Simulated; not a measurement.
BeCo on a mismatched substrate

All numbers below come from DFT PBE, scalar-relativistic, plane waves, PAW. (420 eV cutoff, 16×16×16 k-mesh, Gaussian smearing of 0.10 eV, collinear spin)

Reference structure (relaxed):

```
Be Co
1.0
     2.59280    0.00000    0.00000
     0.00000    2.59280    0.00000
     0.00000    0.00000    2.59280
Be Co
1 1
Direct
  0.00000 0.00000 0.00000
  0.50000 0.50000 0.50000
```

The a-b plane is strained alike in both directions, as on a substrate, while c and the atoms relax within the symmetry that the strain leaves. Stress is positive in compression; energies are free energies at the smearing used, per atom. In a metal the modulus and the response of c depend on the k mesh and the smearing, and in simple metals such as Al they can be off by tens of per cent.

| strain (%) | c (Å) | σ in plane (GPa) | ΔE (meV/atom) |
| --- | --- | --- | --- |
| -2.0 | 2.6429 | 6.99 | 7.46 |
| -1.0 | 2.6170 | 3.41 | 1.83 |
| +0.0 | 2.5928 | 0.02 | 0.00 |
| +1.0 | 2.5705 | -3.18 | 1.74 |
| +2.0 | 2.5497 | -6.18 | 6.86 |

Get the biaxial modulus twice, from the stresses and from the energies of the innermost pair.

From stress: M = −Δσ/Δε = (3.41 − (-3.18)) / 0.020 = 329 GPa. Two in-plane directions each store σε/2, so the energy density is Mε²: M = (mean ΔE)/(V ε²) = 1.79 meV / (8.715 Å³ × 0.010²) × 0.16022 GPa Å³/meV = 329 GPa. The two agree.

How well does Mε², with M from the stresses, predict the outermost points?

7.2 meV predicted against 7.5 computed at -2.0 %; 7.2 meV predicted against 6.9 computed at +2.0 %. The departures hold terms beyond second order and the noise of the energies.

How does c respond, and up to what thickness can a film with 1 % or 2 % misfit stay coherent on a thick substrate?

c answers with ε_c = −0.89 ε. In an isotropic solid that ratio is 2ν/(1 − ν), so ν = r/(2 + r) = 0.31. A film of thickness h stores Mε²h per area, 32.9 mJ/m² per nm at 1 %. The Matthews–Blakeslee balance for pure edge misfit dislocations, h = b/(8πf(1 + ν)) × (ln(h/b) + 1), with b taken as the in-plane vector a = 2.59 Å, solved by iteration, gives 2.6 nm at f = 1 % and 0.9 nm at 2 %. This is an isotropic estimate in which the moduli cancel; the real Burgers vector, glide system, anisotropy and slow kinetics can shift it by a factor of a few, mostly upward.

2 further runs of this set didn't finish or converge.

Wall time of the runs with 2 atoms in the input, where recorded: PBE single point, 10 s; PBE cell relaxation (4 runs), 82 s to 2.5 min each. They ran on one thread (processor not recorded). Launch command of the longest: `dft run input.yaml --threads 1 --pin off --max-ram 1331MiB --backend cpu --events-out ev --progress --plain --runs-dir out`. This isn't a like-for-like benchmark. The program was a development build.
